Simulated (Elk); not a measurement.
# Sb (I4/mmm) in Elk: further runs

Aim: see how the results for Sb move with the level of theory and the settings. Levels: PBE, PBEsol. Tasks: single point.

All numbers are computed with Elk 11.2.3 (patched build); they aren't measurements. Logs are shortened: lines on timing, memory, paths and dates and some standing lists are left out, and cuts for length are marked.

## (1) The crystal as given

Symmetry: I4/mmm, No. 139, tetragonal system. Conventional cell: a = 3.153 Å, b = 3.153 Å, c = 5.424 Å, α = 90.00°, β = 90.00°, γ = 90.00°. Sb (site symmetry 4/mmm) has 12 Sb at 3.15 to 3.51 Å as nearest neighbours.

This isn't the form of Sb at room conditions, which is rhombohedral.

## (2) Single point, PBE

Input file elk.in:

```
tasks
  0
  33
  43
  53

xctype
  20

rgkmax
  10.0

gmaxvr
  20.0

lmaxapw
  10

lmaxo
  10

nrmtscf
  1.5

nxlo
  2

lorbcnd
  .true.

nempty
  8

epspot
  1e-06

epsengy
  1e-05

maxscl
  120

stype
  3

swidth
  0.001837466

tforce
  .true.

plot3d
  0 0 0
  1 0 0
  0 1 0
  0 0 1
  18 18 18

tshift
  .false.

sppath
  './'

avec
  -2.97922917053 2.97922917053 5.12482090200
  2.97922917053 -2.97922917053 5.12482090200
  2.97922917053 2.97922917053 -5.12482090200

atoms
  1
  'Sb.in'
  1
  0.0000000000 0.0000000000 0.0000000000   0.000 0.000 0.000

ngridk
  12 12 12
```

Input file Sb.in:

```
 'Sb'                                       : spsymb
 'antimony'                                 : spname
  -51.0000                                  : spzn
   221954.9021                              : spmass
  0.280056E-06    2.6000    44.3358    600    : rminsp, rmt, rmaxsp, nrmt
  17                                        : nstsp
   1   0   1   2.00000  T                   : nsp, lsp, ksp, occsp, spcore
   2   0   1   2.00000  T
   2   1   1   2.00000  T
   2   1   2   4.00000  T
   3   0   1   2.00000  T
   3   1   1   2.00000  T
   3   1   2   4.00000  T
   3   2   2   4.00000  T
   3   2   3   6.00000  T
   4   0   1   2.00000  T
   4   1   1   2.00000  T
   4   1   2   4.00000  T
   4   2   2   4.00000  F
   4   2   3   6.00000  F
   5   0   1   2.00000  F
   5   1   1   1.00000  F
   5   1   2   2.00000  F
   1                                        : apword
    0.1500   0  F                           : apwe0, apwdm, apwve
   0                                        : nlx
   5                                        : nlorb
   0   2                                    : lorbl, lorbord
    0.1500   0  F                           : lorbe0, lorbdm, lorbve
    0.1500   1  F
   1   2                                    : lorbl, lorbord
    0.1500   0  F                           : lorbe0, lorbdm, lorbve
    0.1500   1  F
   2   2                                    : lorbl, lorbord
    0.1500   0  F                           : lorbe0, lorbdm, lorbve
    0.1500   1  F
   2   2                                    : lorbl, lorbord
    0.1500   0  F                           : lorbe0, lorbdm, lorbve
   -1.2137   0  T
   0   2                                    : lorbl, lorbord
    0.1500   0  F                           : lorbe0, lorbdm, lorbve
   -0.4804   0  T
```

Potentials or basis: APW+lo converged.

Launch:

```sh
> OMP_NUM_THREADS=2 elk
```

INFO.OUT:

```text
┌─────────────────────────┐
│ Elk code version 11.2.3 │
└─────────────────────────┘

All units are atomic (Hartree, Bohr, etc.)

┌─────────────────────────────────────────────────┐
│ Ground-state run starting from atomic densities │
└─────────────────────────────────────────────────┘

Lattice vectors :
  -2.979229171       2.979229171       5.124820902
   2.979229171      -2.979229171       5.124820902
   2.979229171       2.979229171      -5.124820902

Reciprocal lattice vectors :
  0.2820448687E-16   1.054498487      0.6130151109
   1.054498487      0.2820448687E-16  0.6130151109
   1.054498487       1.054498487     -0.2021354554E-16

Unit cell volume      :    181.9476737
Brillouin zone volume :    1.363305221

Muffin-tin inner radius fraction :   0.1000000000E-01

Nuclei treated as point charges

Species : 1 (Sb)
 parameters loaded from : Sb.in
 name : antimony
 nuclear charge    :   -51.00000000
 electronic charge :    51.00000000
 atomic mass :    221954.9021
 muffin-tin radius :    2.600000000
 number of radial points in muffin-tin :    897
 inner part over the whole radius :   0.9971803578E-02
 number on inner part of muffin-tin    :    646
 approximate nuclear radius :   0.8886795689E-04
 number of mesh points to nuclear radius :    337
 atomic positions (lattice), magnetic fields (Cartesian) :
  1 :   0.00000000  0.00000000  0.00000000    0.00000000  0.00000000  0.00000000

Total number of atoms per unit cell :    1
Total muffin-tin volume :    73.62217664
 ratio of muffin-tin to unit cell volume :   0.4046337892

Spin treatment :
 spin-unpolarised

Number of Bravais lattice symmetries :   16
Number of crystal symmetries         :   16
Crystal has inversion symmetry
Real symmetric eigensolver will be used

k-point grid :     12    12    12
k-point offset :    0.000000000       0.000000000       0.000000000
k-point set is reduced with full crystal symmetry group
Total number of k-points :      163

Muffin-tin radius times maximum |G+k| :    10.00000000
 using average radius
Maximum |G+k| for APW functions       :    3.846153846
Maximum (1/2)|G+k|²                   :    7.396449704
Maximum |G| for potential and density :    20.00000000
Constant for pseudocharge density :   13
 order of it for each species :   20
 order of it for pair densities of each species (exact exchange by exxq0 0: 24) :   19
Radial integration step length :    1

G-vector grid sizes :     45    45    45
Number of G-vectors :    24537

Maximum angular momentum used for
 APW functions            :   10
 outer part of muffin-tin :   10
 inner part of muffin-tin :    2

Total nuclear charge    :   -51.00000000
Total core charge       :    36.00000000
Total valence charge    :    15.00000000
Total excess charge     :    0.000000000
Total electronic charge :    51.00000000

Effective Wigner radius, rₛ :   0.9479001106

Number of empty states         :      8
Total number of valence states :     16
Total number of core states    :     36

Conduction state local-orbitals added automatically
Third-order local-orbitals added for an l without core states : F
Total number of local-orbitals :    152

Exchange-correlation functional :     20     0     0
 Perdew-Burke-Ernzerhof, Phys. Rev. Lett. 77, 3865 (1996)
 gradient requirement :    1
 generalised gradient approximation (GGA)

Smearing type :    3
[... 16 lines left out ...]

Energies :
 Fermi                       :     0.15506493723761
 sum of occupied eigenvalues :     -3930.4314880801
 electron kinetic            :      6841.2501479979
 core electron kinetic       :      6694.6835394689
 Coulomb                     :     -13154.511171243
 Coulomb potential           :     -10543.679733925
 nuclear-nuclear             :     -661.90896347336
 electron-nuclear            :     -14454.320420645
 Madelung                    :     -7882.6713042805
 xc potential                :     -228.00190215328
 exchange                    :     -167.95580425403
 correlation                 :     -2.7697157639104
 electron entropic           :    -0.19277368154970E-03
 total energy                :     -6483.9867360366

Density of states at Fermi energy :    17.37911034
 (states/Hartree/unit cell)

Estimated indirect band gap :   0.2967072379E-02
 from k-point 84 to k-point 82
Estimated direct band gap   :   0.2897658824E-01
 at k-point 127

Charges :
 core                        :    36.00000000
 valence                     :    15.00000000
 interstitial                :    2.157396371
 muffin-tins (core leakage)
  species : 1 (Sb)
   atom 1                    :    48.84260363     (  0.7915367145E-03)
 total in muffin-tins        :    48.84260363
 total calculated charge     :    50.99920970
 total charge                :    51.00000000
 error                       :   0.7902952988E-03

┌─────────────────┐
│ Loop number : 2 │
└─────────────────┘

Energies :
 Fermi                       :     0.15620489613038
 sum of occupied eigenvalues :     -3930.3828241939
 electron kinetic            :      6839.8495325899
 core electron kinetic       :      6693.6257828128
 Coulomb                     :     -13154.514886671
 Coulomb potential           :     -10543.667602281
 nuclear-nuclear             :     -661.90896347336
 electron-nuclear            :     -14454.337177124
 Madelung                    :     -7882.6810855302
 xc potential                :     -226.56475450310
 exchange                    :     -167.95623291431
 correlation                 :     -2.7697124637317
 electron entropic           :    -0.19288943611730E-03
 total energy                :     -6485.3914923481

Density of states at Fermi energy :    17.39011549
 (states/Hartree/unit cell)

Estimated indirect band gap :   0.2984184435E-02
 from k-point 84 to k-point 82
Estimated direct band gap   :   0.2897316092E-01
 at k-point 127

Charges :
 core                        :    36.00000000
 valence                     :    15.00000000
 interstitial                :    2.156914110
 muffin-tins (core leakage)
  species : 1 (Sb)
   atom 1                    :    48.84308589     (  0.7912741750E-03)
 total in muffin-tins        :    48.84308589
 total calculated charge     :    50.99920997
 total charge                :    51.00000000
 error                       :   0.7900328959E-03

RMS change in Kohn-Sham potential (target) :   0.8931638166E-01 (  0.1000000000E-05)
Absolute change in total energy (target)   :    1.404756312     (  0.1000000000E-04)

[... 12 loops left out; their totals and residuals stand in TOTENERGY.OUT and RMSDVS.OUT ...]

┌──────────────────┐
│ Loop number : 15 │
└──────────────────┘

Energies :
 Fermi                       :     0.29295440102846
 sum of occupied eigenvalues :     -3923.8623120077
 electron kinetic            :      6841.5587704379
 core electron kinetic       :      6694.2605892062
 Coulomb                     :     -13154.444862015
 Coulomb potential           :     -10542.566157507
 nuclear-nuclear             :     -661.90896347336
 electron-nuclear            :     -14454.961134486
 Madelung                    :     -7883.1617832609
 xc potential                :     -222.85492493828
 exchange                    :     -167.97634557240
 correlation                 :     -2.7691973823523
 electron entropic           :    -0.20352590765349E-03
 total energy                :     -6483.6318380573

Density of states at Fermi energy :    18.32784495
 (states/Hartree/unit cell)

Estimated indirect band gap :   0.2864970473E-02
 from k-point 39 to k-point 52
Estimated direct band gap   :   0.2843975151E-01
 at k-point 127

Charges :
 core                        :    36.00000000
 valence                     :    15.00000000
 interstitial                :    2.113941044
 muffin-tins (core leakage)
  species : 1 (Sb)
   atom 1                    :    48.88605896     (  0.7737731758E-03)
 total in muffin-tins        :    48.88605896
 total calculated charge     :    50.99922747
 total charge                :    51.00000000
 error                       :   0.7725266100E-03

RMS change in Kohn-Sham potential (target) :   0.9772650472E-08 (  0.1000000000E-05)
Absolute change in total energy (target)   :   0.6509938430E-05 (  0.1000000000E-04)

Convergence targets achieved

┌──────────────────┐
│ Loop number : 16 │
└──────────────────┘

Energies :
 Fermi                       :     0.29295440396110
 sum of occupied eigenvalues :     -3923.8623118303
 electron kinetic            :      6841.5587704030
 core electron kinetic       :      6694.2605891715
 Coulomb                     :     -13154.444862014
 Coulomb potential           :     -10542.566157490
 nuclear-nuclear             :     -661.90896347336
 electron-nuclear            :     -14454.961134489
 Madelung                    :     -7883.1617832695
 xc potential                :     -222.85492474359
 exchange                    :     -167.97634557229
 correlation                 :     -2.7691973824805
 electron entropic           :    -0.20352590449062E-03
 total energy                :     -6483.6318380920

Density of states at Fermi energy :    18.32784463
 (states/Hartree/unit cell)

Estimated indirect band gap :   0.2864970506E-02
 from k-point 39 to k-point 52
Estimated direct band gap   :   0.2843975110E-01
 at k-point 127

Charges :
 core                        :    36.00000000
 valence                     :    15.00000000
 interstitial                :    2.113941049
 muffin-tins (core leakage)
  species : 1 (Sb)
   atom 1                    :    48.88605895     (  0.7737731781E-03)
 total in muffin-tins        :    48.88605895
 total calculated charge     :    50.99922747
 total charge                :    51.00000000
 error                       :   0.7725266123E-03

┌──────────────────────────────┐
│ Self-consistent loop stopped │
└──────────────────────────────┘

Warning : core states of species 1 leak from the muffin-tin :   0.7737731781E-03

Wrote STATE.OUT

Warning : forces can be off the total's slope at a low rgkmax or by a GGA

Forces :
 species :    1 (Sb)
  atom :    1
   Hellmann-Feynman          :     0.00000000    0.00000000    0.00000000
   IBS                       :     0.00000000    0.00000000   -0.00000000
   total force               :     0.00000000    0.00000000    0.00000000
   total magnitude           :     0.00000000
```

It took 63 s on 2 threads of Arm Neoverse V2, shared host; peak memory 0.15 GiB.

Results:

```
Free energy                          : -176428.6102 eV
Band gap on the k mesh               : none (metal or under the smearing width)
Density of states at the Fermi level : 0.67 states/eV per cell
```

Levels at points of the mesh, in eV from the Fermi level:
```tsv
k point	band 6	band 7	band 8	band 9	band 10	band 11
(0.00, 0.00, 0.00)	-12.95	4.64	5.43	5.43	9.91	10.56
(0.50, 0.00, 0.00)	-9.12	-5.80	1.77	5.37	6.22	10.41
(0.50, 0.50, 0.00)	-6.65	-4.40	-1.02	0.59	3.49	4.41
(0.50, 0.50, 0.50)	-9.27	-5.67	2.11	2.11	6.01	6.18
```

Caveat: some core charge leaks from the spheres. Spin-orbit coupling is left out, which matters for the levels of Sb.

[end of part 1 of 2]
